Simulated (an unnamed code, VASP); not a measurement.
# ZnSe (F-43m): VASP beside the unnamed code, part 2 of 2

One calculation is typed for both programs; each brings its own data sets. How far apart do they land? The cell is taken from a series of runs on this material, whose earlier steps may have relaxed, scaled, displaced or heated it; both programs get it as it stands.

VASP 6.6.1 and the unnamed code.

So far. Step 2 (VASP: single point, PBEsol, pair 1): The run ends at a pressure of -1.05 GPa, with forces up to 0.022 eV/Å.

### Step 3. The unnamed code: single point, PBEsol, pair 1

Level of this step: the unnamed code beside VASP: Kohn-Sham DFT, plane waves, PBEsol (unnamed code).

The unnamed code runs on its PAW soft_1 files.

The same cell, functional, mesh and smearing now go to the unnamed code.

input.yaml reads:

```yaml
crystal:
  lattice:
    - [0.0, 2.8324425, 2.8324425]
    - [2.8324425, 0.0, 2.8324425]
    - [2.8324425, 2.8324425, 0.0]
  atoms:
    - { symbol: Zn, position: [0.0002183279980134, 0.0002183279980134, 0.0002183279980134] }
    - { symbol: Se, position: [0.249781672002, 0.249781672002, 0.249781672002] }
basis:
  ecutwfc: 420.0
  ecutrho_ratio: 4
  xc_grid: 2
  fft_grid_basis: typed
  precision: f64
kpoints:
  mp_grid: { grid: [6, 6, 6], shift: [0.5, 0.5, 0.5] }
  band_path: { path: [VBM, CBM], npoints: 1 }
hamiltonian:
  xc: pbesol
  pseudopotentials:
    kind: paw
    xc_functional: pbe
    paw:
      folder: soft_1
      Zn: "soft_1/Zn.paw"
      Se: "soft_1/Se.paw"
scf:
  max_iter: 80
  self_checks: high
  occupations: { method: fermi_dirac, width: 0.01 }
output:
  forces: true
checkpoint:
  write: "../host.pbesol.run"
  compress: false
  write_wavefunctions: true
  write_every: 100000
```

Launch:

```sh
$ dft run input.yaml --threads 32 --pin off --max-ram 56524MiB --backend cuda --events-out ev --progress --plain --runs-dir out --max-vram 78GiB
```

Numbers of over 12 decimals in the logs are rounded to 6 here.

What it wrote:

```text
Engine: dft, aarch64-unknown-linux-gnu
[...]
Pseudopotential: Zn, paw, valence charge 12, recommended cutoff 420 eV (normal), soft_1/Zn.paw
Pseudopotential: Se, paw, valence charge 16, recommended cutoff 420 eV (normal), soft_1/Se.paw
Functional definition: PBEsol
[...]
Crystal: 2 atoms, lattice volume = 45.448 Å³
Basis set: ecut = 420 eV, 893 PW (Γ), exchange–correlation on 54×54×54 points (8 copies of the dense FFT grid, shifted against one another)
Bands: 18, of which v1, the nominal top of the filled ones, is band 14 counted from 1 (13 counted from 0)
[...]
Space group: R3m (ITA 160), of the structure as read, at distance tolerance 3.6e-5 Å
k-points: 28 of 216 (time reversal used)
[...]
Functional: x = pbesol(κ = 0.804, μ = 0.123457), c = pbesol(β = 0.046)
SCF iter   1: F=—  HF=-8706.808503 eV  |F-HF|=—  |Δ(HF+E_count)|=         —  Δρ=5.98e-2  dr2=1.03e0  ethr=3.10e-3  ⟨swp⟩=6.1  Hψ=2761  notcnv=0
[...]
SCF iter   2: F=—  HF=-8706.554840 eV  |F-HF|=—  |Δ(HF+E_count)|=   2.54e-1  Δρ=2.56e-2  dr2=1.97e-1  ethr=3.10e-3  ⟨swp⟩=3.0  Hψ=1165  notcnv=0
[...]
SCF iter   7: F=—  HF=-8706.462411 eV  |F-HF|=—  |Δ(HF+E_count)|=   1.59e-6  Δρ=3.61e-5  dr2=5.01e-7  ethr=6.76e-9  ⟨swp⟩=2.0  Hψ=896  notcnv=0
SCF iter   8: F=-8706.462411 eV  HF=-8706.462411 eV  |F-HF|=3.26e-8  |Δ(HF+E_count)|=   1.74e-7  Δρ=1.25e-5  dr2=3.81e-8  ethr=3.57e-10  ⟨swp⟩=3.1  Hψ=2257  notcnv=0
SCF 1 converged in 8 iterations: F = -8706.462411 eV  dr2 = 3.81e-8
[...]
SCF converged after 8 iterations
Free energy (F): -8706.462411 eV
[...]
Fermi energy:    7.299096 eV
--- Per-component energies (eV) ---
[...]
--- Forces (eV/Å), atoms counted from 1 ---
[...]
--- Band table (eV; the first three rows and the last of 28) ---
[...]
```

Elapsed: 2.2 s, on 1 × NVIDIA GB200 (shared by up to 2 runs) with 32 threads of Arm Neoverse V2, shared host; peak memory 1.1 GiB.

In the SCF lines HF is the Harris–Foulkes energy and dr2 the Hartree energy of the density residual, in eV; the loop may stop once dr2 is under the threshold and the program's other checks hold. Hψ counts applications of the Hamiltonian.

### Step 4. Side by side

Known differences besides the potentials themselves: the data sets hold 28 valence electrons in the unnamed code (on its PAW soft_1 files) and 18 in VASP; the cutoff is 420 eV in the unnamed code and 400 eV in VASP; the unnamed code makes its cores anew for this functional, VASP keeps those of its PBE data sets. Total energies have different zeros and are not compared.

The two programs side by side:

```tsv
quantity	unnamed code	VASP	difference
gap on the k mesh (eV)	1.872	1.879	-0.006
```

A gap on the mesh is an upper bound, since the band edges may lie between its points.

### Step 5. The unnamed code: single point, r2SCAN

With cell and atoms fixed, the geometry can't cause a difference; cores, projectors, grids and the points listed under the comparison can.

The cell is taken from a series of runs on this material, whose earlier steps may have relaxed, scaled, displaced or heated it; both programs get it as it stands.

input.yaml reads:

```yaml
crystal:
  lattice:
    - [0.0, 2.8324425, 2.8324425]
    - [2.8324425, 0.0, 2.8324425]
    - [2.8324425, 2.8324425, 0.0]
  atoms:
    - { symbol: Zn, position: [0.0, 0.0, 0.0] }
    - { symbol: Se, position: [0.25, 0.25, 0.25] }
basis:
  ecutwfc: 500
  xc_grid: 2
hamiltonian:
  xc: r2scan
  pseudopotentials: { kind: paw, paw: { folder: soft_1 } }
kpoints:
  mp_grid: { grid: [9, 9, 9] }
scf:
  occupations: { method: fermi_dirac, width: 0.01 }
  max_iter: 80
```

What it wrote:

```text
[...]
Crystal: 2 atoms, lattice volume = 45.448 Å³
Basis set: ecut = 500 eV, 1139 PW (Γ), exchange–correlation on 60×60×60 points (8 copies of the dense FFT grid, shifted against one another)
Bands: 18, of which v1, the nominal top of the filled ones, is band 14 counted from 1 (13 counted from 0)
[...]
SCF iter   8: F=-8805.515708 eV  HF=-8805.515708 eV  |F-HF|=2.39e-8  |Δ(HF+E_count)|=   1.41e-7  Δρ=1.18e-5  dr2=3.06e-8  dr2_τ=8.36e-11  ethr=3.57e-10  ⟨swp⟩=3.0  Hψ=1750  notcnv=0
SCF 1 converged in 8 iterations: F = -8805.515708 eV  dr2 = 3.06e-8
[...]
SCF converged after 8 iterations
Free energy (F): -8805.515708 eV
[...]
Fermi energy:    7.183259 eV
[...]
```

Run time: 1.7 s. Hardware: 1 × NVIDIA GB200 (shared by up to 2 runs) with 32 threads of Arm Neoverse V2, shared host; peak memory 1.1 GiB.

### Step 6. VASP: single point, r2SCAN

The same cell, functional, mesh and smearing now go to VASP, with its own data sets.

INCAR reads:

```
SYSTEM = ZnSe
PREC = Accurate
ENCUT = 440
EDIFF = 1E-06
NELM = 120
ISMEAR = -1
SIGMA = 0.01
LREAL = .FALSE.
ALGO = Normal
METAGGA = R2SCAN
LASPH = .TRUE.
NBANDS = 15
LORBIT = 11
LWAVE = .FALSE.
LCHARG = .FALSE.
ISIF = 2
GGA_COMPAT = .FALSE.
EFERMI = MIDGAP
LMIXTAU = .TRUE.
KPAR = 8
```

POSCAR reads:

```
ZnSe
1.0
    0.0000000000      2.8324425000      2.8324425000
    2.8324425000      0.0000000000      2.8324425000
    2.8324425000      2.8324425000      0.0000000000
Zn Se
1 1
Direct
    0.0000000000      0.0000000000      0.0000000000
    0.2500000000      0.2500000000      0.2500000000
```

KPOINTS reads:

```
Automatic mesh
0
Gamma
9 9 9
0 0 0
```

Potentials, in the order of the species: Zn and Se (PBE family, release 64).

Launch:

```sh
$ mpirun -np 8 vasp_std
```

What it wrote:

```text
[banner, memory and clock lines left out]
running    8 mpi-ranks, on    1 nodes
[...]
[... a notice as in an earlier step ...]

 [... a notice as in an earlier step ...]

 LDA part: xc-table for (None), standard interpolation
 POSCAR, INCAR and KPOINTS ok, starting setup
[...]
entering main loop
       N       E                     dE             d eps       ncg     rms          rms(c)
DAV:   1     0.632318032897E+02    0.63232E+02   -0.82435E+03  1050   0.126E+03
DAV:   2    -0.223862498226E+02   -0.85618E+02   -0.81502E+02  1141   0.251E+02
DAV:   3    -0.276468854661E+02   -0.52606E+01   -0.52399E+01  1274   0.637E+01
DAV:   4    -0.276861270921E+02   -0.39242E-01   -0.39239E-01  1232   0.598E+00
[...]
DAV:  16    -0.249056831447E+02    0.22719E-05   -0.17694E-06  1057   0.172E-02    0.279E-03
DAV:  17    -0.249056854432E+02   -0.22985E-05   -0.45272E-07   805   0.107E-02    0.105E-03
DAV:  18    -0.249056846190E+02    0.82419E-06   -0.11748E-07   574   0.620E-03
   1 F= -.24905685E+02 E0= -.24905685E+02  d E =0.000000E+00
```

OUTCAR, selected parts (step 6):

```text
  Total       -0.0207264     -0.0207264     -0.0207264      0.0000000      0.0000000      0.0000000
  in kB       -0.7306681     -0.7306681     -0.7306681      0.0000000      0.0000000      0.0000000
  external PRESSURE =      -0.7306681 kB  Pullay stress =       0.0000000 kB

 POSITION                                       TOTAL-FORCE (eV/Angst)
 -----------------------------------------------------------------------------------
      0.00000      0.00000      0.00000         0.000000      0.000000      0.000000
      1.41622      1.41622      1.41622        -0.000000     -0.000000     -0.000000
 -----------------------------------------------------------------------------------
    total drift:                               -0.000000     -0.000000     -0.000000

  FREE ENERGIE OF THE ION-ELECTRON SYSTEM (eV)
  ---------------------------------------------------
  free  energy   TOTEN  =       -24.9056846190 eV

  energy  without entropy=      -24.9056846190  energy(sigma->0) =      -24.90568462

[... 3 further parts left out ...]
[key lines of the parts left out:]
E-fermi :   2.2467
```

The run ends at a pressure of -0.07 GPa.

### Step 7. Comparison

What differs besides the data sets and the points named for the pairs above, as far as they apply: VASP keeps PBE cores, the unnamed code makes them for the functional; the data sets hold 28 valence electrons in the unnamed code (on its PAW soft_1 files) and 18 in VASP; the cutoff is 500 eV in the unnamed code and 440 eV in VASP. Total energies have different zeros and are not compared.

Compared:

```tsv
quantity	unnamed code	VASP	difference
gap on the k mesh (eV)	1.865	1.873	-0.008
```

A gap on the mesh is an upper bound, since the band edges may lie between its points.

### Step 8. VASP: single point, PBEsol, pair 3

With cell and atoms fixed, the geometry can't cause a difference; cores, projectors, grids and the points listed under the comparison can. This pair takes another composition, Zn13Se14, with 54 atoms.

INCAR reads:

```
SYSTEM = Zn13Se14
PREC = Accurate
ENCUT = 400
EDIFF = 1E-06
NELM = 120
ISMEAR = -1
SIGMA = 0.01
LREAL = Auto
ALGO = Normal
GGA = PS
NELECT = 478
NBANDS = 280
LORBIT = 11
LWAVE = .FALSE.
LCHARG = .FALSE.
ISIF = 2
ISYM = 0
LASPH = .TRUE.
GGA_COMPAT = .FALSE.
EFERMI = MIDGAP
KPAR = 4
```

POSCAR reads:

```
Zn13Se14
1.0
    0.0000000000      8.4973275000      8.4973275000
    8.4973275000      0.0000000000      8.4973275000
    8.4973275000      8.4973275000      0.0000000000
Zn Se
26 28
Direct
    0.9984292132      0.0026277555      0.0018510757
    0.9992614081      0.0021094778      0.3326808530
    0.9949358218      0.0127779835      0.6627211567
    0.9992983176      0.3332878671      0.0014806493
    0.0009238045      0.3347654141      0.3341287438
    0.0017056325      0.3358865693      0.6658596335
    0.9948145869      0.6632865350      0.0121644203
    0.0019007250      0.6664217394      0.3349528148
    0.9966516800      0.6654160879      0.6646930211
    0.3299000858      0.0006446118      0.0000917088
    0.3293665403      0.0126869481      0.3282993636
    0.3251219989      0.0153164157      0.6585203897
    0.3293902480      0.3288184751      0.0122934475
    0.3325077094      0.3356299095      0.3354192444
    0.3315484235      0.3305346342      0.6649594355
    0.3250327626      0.6589547539      0.0149265441
    0.3314333244      0.6654092393      0.3298072386
    0.6675249159      0.0014915726      0.0010473407
    0.6685624773      0.0024016693      0.3319466709
    0.6667136294      0.0005675328      0.6633864006
    0.6685417198      0.3323728315      0.0020946231
    0.6682010453      0.3332254217      0.3327272679
    0.6788273181      0.3287446985      0.6628046840
    0.6666336345      0.6639166958      0.9999796245
    0.6786717806      0.6632846801      0.3283147549
    0.6814697250      0.6589767702      0.6584602870
    0.0823793033      0.0841949695      0.0836177789
    0.0823481347      0.0848835224      0.4157149829
    0.0799645733      0.0855791766      0.7513837394
    0.0824030514      0.4163059064      0.0842638738
    0.0835834469      0.4174972434      0.4169506172
    0.0835715049      0.4174730761      0.7511460682
    0.0799452196      0.7520621397      0.0847810552
    0.0835247532      0.7517112664      0.4167912620
    0.0625761601      0.7598464907      0.7591961254
    0.4180939301      0.0809142463      0.0804255217
    0.4180778031      0.0854048230      0.4133690652
    0.4164188534      0.0795906162      0.7497900086
    0.4180530704      0.4138133454      0.0851226588
    0.4178136321      0.4174603834      0.4169859598
    0.4259534016      0.3962960848      0.7594151622
    0.4163926330      0.7503512944      0.0790242745
    0.4257012978      0.7597297131      0.3959425992
    0.3315382720      0.6655482232      0.6650186886
    0.4137310558      0.7477875911      0.7472144826
    0.7497540332      0.0836474381      0.0832048612
    0.7502377311      0.0841182533      0.4158463827
    0.7470743983      0.0808355746      0.7515661688
    0.7502515368      0.4163488700      0.0836665377
    0.7509888282      0.4162592897      0.4158008592
    0.7514956049      0.4138613518      0.7515607750
    0.7469450029      0.7520310240      0.0804025971
    0.7516282883      0.7518879056      0.4133142463
    0.7458052675      0.7502544374      0.7497295540
```

KPOINTS reads:

```
Points of the shifted mesh
8
Reciprocal
 0.2500000000  0.2500000000  0.2500000000 1
 0.2500000000  0.2500000000  0.7500000000 1
 0.2500000000  0.7500000000  0.2500000000 1
 0.2500000000  0.7500000000  0.7500000000 1
 0.7500000000  0.2500000000  0.2500000000 1
 0.7500000000  0.2500000000  0.7500000000 1
 0.7500000000  0.7500000000  0.2500000000 1
 0.7500000000  0.7500000000  0.7500000000 1
```

Launch:

```sh
$ mpirun -np 8 vasp_std
```

What it wrote:

```text
[banner, memory and clock lines left out]
running    8 mpi-ranks, on    1 nodes
[...]
[... a notice as in an earlier step ...]

 [... a notice as in an earlier step ...]

 LDA part: xc-table for (Slater+PW92), standard interpolation
 POSCAR, INCAR and KPOINTS ok, starting setup
[...]
entering main loop
       N       E                     dE             d eps       ncg     rms          rms(c)
DAV:   1     0.394010491485E+04    0.39401E+04   -0.17619E+05  4480   0.162E+03
DAV:   2     0.530123455659E+03   -0.34100E+04   -0.32952E+04  4480   0.417E+02
DAV:   3    -0.139693023850E+03   -0.66982E+03   -0.64328E+03  4888   0.169E+02
DAV:   4    -0.192916629448E+03   -0.53224E+02   -0.52621E+02  5048   0.468E+01
DAV:   5    -0.194109092120E+03   -0.11925E+01   -0.11856E+01  5056   0.663E+00BRMIX: very serious problems
 the old and the new charge density differ
 old charge density:   480.00000 new  478.00000
BRMIX: very serious problems
 the old and the new charge density differ
 old charge density:   480.00000 new  478.00000
BRMIX: very serious problems
 the old and the new charge density differ
 old charge density:   480.00000 new  478.00000
BRMIX: very serious problems
 the old and the new charge density differ
 old charge density:   480.00000 new  478.00000
    0.252E+01
DAV:   6    -0.186040537524E+03    0.80686E+01   -0.22040E+01  5920   0.408E+01    0.191E+01
DAV:   7    -0.186184250108E+03   -0.14371E+00   -0.18384E+01  5024   0.718E+00    0.779E+00
DAV:   8    -0.186067251639E+03    0.11700E+00   -0.12305E+00  5648   0.752E+00    0.244E+00
DAV:   9    -0.186057545201E+03    0.97064E-02   -0.32968E-01  5448   0.483E+00    0.804E-01
[...]
DAV:  15    -0.186053648832E+03   -0.29182E-04   -0.25936E-04  4776   0.818E-02    0.195E-02
DAV:  16    -0.186053649504E+03   -0.67191E-06   -0.28637E-05  4968   0.358E-02    0.858E-03
DAV:  17    -0.186053649576E+03   -0.71916E-07   -0.44129E-06  4008   0.191E-02
   1 F= -.18605365E+03 E0= -.18605365E+03  d E =-.147589E-17
```

From OUTCAR (step 8):

```text
  Total      -18.1975874    -18.1797164    -18.1808171     -0.2757287     -0.2646733     -0.3049678
  in kB      -23.7600489    -23.7367153    -23.7381525     -0.3600107     -0.3455761     -0.3981874
  external PRESSURE =     -23.7449722 kB  Pullay stress =       0.0000000 kB

 POSITION                                       TOTAL-FORCE (eV/Angst)
 -----------------------------------------------------------------------------------
      0.03806      8.49971      8.50631        -0.053305     -0.022050     -0.025327
      2.84482     11.31795      8.50898        -0.042167     -0.020224     -0.038543
      5.73994     14.08565      8.56287        -0.020943     -0.011114      0.017729
      2.84464      8.50395     11.32342        -0.041043     -0.036425     -0.022579
      5.68381      2.84705      2.85246        -0.021717     -0.024601     -0.025788
      8.51217      5.67252      2.86863        -0.029007     -0.023868     -0.028583
      5.73953      8.55663     14.08943        -0.020254      0.017986     -0.009325
      8.50901      2.86235      5.67895        -0.025468     -0.026730     -0.028392
     11.30237     14.11699     14.12313        -0.004248     -0.016570     -0.020927
      0.00626      2.80405      2.80875        -0.060442     -0.037514     -0.035112
      2.89747      5.58840      2.90654         0.017637     -0.009634     -0.023486
      5.72581      8.35833      2.89282        -0.082097      0.034812     -0.078620
      2.89854      2.90340      5.59302         0.016423     -0.021182     -0.010830
      5.70212      5.67559      5.67738        -0.029890     -0.029400     -0.026327
[...]
-----------------------------------------------------------------------------------
    total drift:                                0.010450     -0.003389      0.002521

  FREE ENERGIE OF THE ION-ELECTRON SYSTEM (eV)
  ---------------------------------------------------
  free  energy   TOTEN  =      -186.0536495761 eV

  energy  without entropy=     -186.0536495761  energy(sigma->0) =     -186.05364958

[... 2 further parts left out ...]
```

The cell is charged against a uniform background.

The run ends at a pressure of -2.37 GPa, with forces up to 0.53 eV/Å.

### Step 9. The unnamed code: single point, PBEsol, pair 3

The same cell, functional, mesh and smearing now go to the unnamed code.

The cell is taken from a series of runs on this material, whose earlier steps may have relaxed, scaled, displaced or heated it; both programs get it as it stands.

input.yaml reads:

```yaml
crystal:
  checkpoint: "../qp2.relax.run"
  host: checkpoint
total_charge: 2
basis:
  ecutwfc: 420
  xc_grid: 2
hamiltonian:
  xc: pbesol
  pseudopotentials: { kind: paw, paw: { folder: soft_1 }, xc_functional: pbe }
kpoints:
  mp_grid: { grid: [2, 2, 2], shift: [0.5, 0.5, 0.5] }
scf:
  occupations: { method: fermi_dirac, width: 0.01 }
  max_iter: 80
output:
  forces: true
  eigenvalues: true
  charged_corrections:
    epsilon: 7.48
    static_epsilon: 10.54
    defect_position: [0.333333, 0.666667, 0.666667]
checkpoint:
  write: "../qp2.pbesol.run"
  compress: false
  write_wavefunctions: false
  write_every: 100000
```

Launch:

```sh
$ dft run input.yaml --threads 32 --pin off --max-ram 56524MiB --backend cuda --events-out ev --progress --plain --runs-dir out --max-vram 78GiB
```

What it wrote:

```text
crystal.checkpoint: the structure is that of <dir>, a `relax` run, at its step 7: its result, under r2scan at a charge of 2 e; 54 atoms read, 0 with a starting moment; this deck's functional is pbesol [...]
[...]
Crystal: 54 atoms, lattice volume = 1227.092 Å³
Basis set: ecut = 420 eV, 23973 PW (Γ), exchange–correlation on 162×162×162 points (8 copies of the dense FFT grid, shifted against one another)
[...]
SCF iter   8: F=—  HF=-237228.584917 eV  |F-HF|=—  |Δ(HF+E_count)|=   1.32e-3  Δρ=3.22e-4  dr2=7.60e-4  ethr=2.16e-7  ⟨swp⟩=2.0  Hψ=3061  notcnv=0  defer=219
[...]
SCF iter  12: F=—  HF=-237228.587031 eV  |F-HF|=—  |Δ(HF+E_count)|=   7.77e-7  Δρ=1.34e-5  dr2=1.18e-6  ethr=2.94e-10  ⟨swp⟩=2.0  Hψ=3037  notcnv=0  defer=219
[...]
SCF 1 converged in 14 iterations: F = -237228.587031 eV  dr2 = 1.73e-8
[...]
SCF converged after 14 iterations
[...]
```

The job ended after 3 s (1 × NVIDIA GB200 (shared by up to 2 runs) with 32 threads of Arm Neoverse V2, shared host; peak memory 1.4 GiB).

### Step 10. Differences

What differs besides the data sets and the points named for the pairs above, as far as they apply: the cutoff is 420 eV in the unnamed code and 400 eV in VASP (PREC = Accurate, projectors in real space). Total energies have different zeros and are not compared.

Both answers:

```tsv
quantity	unnamed code	VASP	difference
gap on the k mesh (eV)	0.808	0.809	0.000
```

Forces on 8 of the 54 atoms, those with the largest forces and the largest differences (eV/Å; atoms numbered as in POSCAR):

```tsv
atom	unnamed code x, y, z	VASP x, y, z
Zn12	-0.075, 0.031, -0.076	-0.082, 0.035, -0.079
Zn16	-0.078, -0.076, 0.034	-0.084, -0.079, 0.038
Zn26	0.033, -0.077, -0.075	0.037, -0.082, -0.079
Se35	-0.126, -0.004, -0.004	-0.124, -0.001, -0.002
Se36	0.053, 0.009, 0.009	0.044, 0.004, 0.003
Se41	0.000, -0.126, 0.000	0.004, -0.127, 0.000
Se44	-0.148, -0.144, -0.147	-0.161, -0.153, -0.156
Se45	0.294, 0.299, 0.296	0.305, 0.308, 0.308
```

The forces differ by 3.2 meV/Å r.m.s., which is 5.4 % of the r.m.s. force of 0.060 eV/Å (both taken over all components). A gap on the mesh is an upper bound, since the band edges may lie between its points. The cell carries a charge of +2 e against a uniform background, so its pressure also hangs on how the neutralising background is counted, and in a defect's cell a gap may be the spacing between its levels.

### Step 11. Results

```
difference in gap on the k mesh (single point, PBEsol, pair 1) : -0.0065 eV
difference in gap on the k mesh (single point, r2SCAN)         : -0.0076 eV
r.m.s. force difference (single point, PBEsol, pair 3)         : 3.2 meV/Å
```

**Reading.** The r.m.s. force difference is 3.2 meV/Å (single point, PBEsol, pair 3), within the 12 meV/Å picked in this series as the mark of a large difference. The data sets hold unlike numbers of valence electrons (28 in the unnamed code and 18 in VASP and 758 in the unnamed code and 478 in VASP), so part of the differences may come from the potentials. Such differences can come from data sets, numerical settings and the points named under the comparisons, not from the functional's error against experiment.

[Lines on the potential files, build, host, timing and source positions are cut from VASP's logs without a mark.]

[Logs are printed without paths, hosts, clocks, repeated set-up lines and the standing remarks that a program may print on its own settings, such as how far it seeks lower states.]

[Hosts, paths, dates, database ids (printed as entryN), source tags and the programs' standing remarks are cut or masked in the printed files.]

[VASP runs that did not converge can be left out without a line of their own.]
